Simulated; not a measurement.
TiSi: the effect of functional

TiSi:

```
Ti Si
1.0
     1.84008   -2.14549    0.00000
     1.84008    2.14549    0.00000
     0.00000    0.00000    3.85399
Ti Si
1 1
Cartesian
  1.8401 0.0000 0.0000
  0.0000 0.0000 1.9270
```

The cell comes from a database or a generator and needn't be the stable form of this composition.

The cell isn't the ideal one: volume scaled by 1.04.

Alike in all runs:

- Program: an electronic-structure code
- Task: single point
- Potentials or basis: all-electron LAPW, scalar-relativistic
- Cutoff: 233 eV (chosen from the basis error)
- Basis error allowed: 0.001 eV/atom
- k mesh: 10 × 10 × 7
- Occupations: fermi-dirac, width 0.05 eV
- Spin: no spin polarisation

**Question.** One run gave: pressure -6.8 GPa. Which functional did it use?
A. LDA
B. PBEsol
C. r2SCAN

**Answer.** C.

```tsv
functional	pressure (GPa)
LDA	-12.3
PBEsol	-9.0
r2SCAN	-6.8
```

Runs at the PBE level aren't shown here.

Timing: 3 timed runs behind this (inputs of 2 atoms) took 11 to 18 s of wall time each, on one thread of Intel Xeon Platinum 8488C (Sapphire Rapids). The hosts were shared with other jobs. The program was a development build.
